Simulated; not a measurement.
SnAs: enthalpy against pressure

SnAs, Fm-3m, a = 5.713 Å. The structure is a COD entry; whether it is the stable form wasn't checked. The program: PBEsol, PAW, 420 eV, Γ-centred 12×12×12 mesh on 2 atoms, Gaussian smearing 0.10 eV; no spin polarisation. Cell and atoms are relaxed at each pressure, and no other structure is tried, so the rows at high pressure may lie past a change of phase. y is the enthalpy over the state at zero pressure; there V0 = 23.308 Å³/atom. The pressures are the targets, met within 0.04 GPa.

```
P (GPa) y (eV/atom)
   -1.0      -0.1464
    0.0       0.0000
    1.0       0.1444
    4.0       0.5672
   12.0       1.6332
   25.0            ?
   50.0       6.0109
   90.0       9.9731
```

**Question.** Fit y = c1 P + c2 P² + c3 P³ to the other rows, say what c1 and c2 mean, and predict the missing value.

**Answer.** Least squares on the rows shown. y = 0.14287 P − 0.00057442 P² + 2.4244×10⁻⁶ P³. Since dH/dP = V, c1 is V0: 0.14287 eV/GPa × 160.2 = 22.888 Å³ against 23.308; c2 = −V0/(2B0) gives B0 = 124 GPa, where a Birch–Murnaghan fit to the volumes of the same runs (not shown) gives 73 GPa: a cubic over this range folds the higher terms into c2. Above P = −c2/(3 c3) = 79 GPa the cubic's slope, the volume, would rise with pressure, so the form fails there. At P = 25.0 the fit asked for gives 3.2506 eV/atom. The run gave 3.2325 eV/atom, so the fit is 0.0181 eV/atom too high, 0.18 % of the span of the series, against an rms of 0.0027 eV/atom on the fitted rows. With a term in P⁴ added, a fit to the same known rows predicts 3.2217 eV/atom, a smaller miss on the other side. Also, this row ran on the mesh 14×14×14, its neighbour on 12×12×12, which can shift it a little.

The mesh isn't the same in all rows (12×12×12, 14×14×14).

Run times: 8 of the runs behind this (inputs of 2 atoms) took 14 to 36 s of wall time each (median 24 s), on one thread of Arm Neoverse N1 or Arm Neoverse V1. Among them: PBEsol cell relaxation, 14 s. Launch command of the longest: `dft run input.yaml --threads 1 --pin off --max-ram 2560MiB --backend cpu --events-out ev --progress --plain --runs-dir out`. The hosts were shared, and the program was a development build.
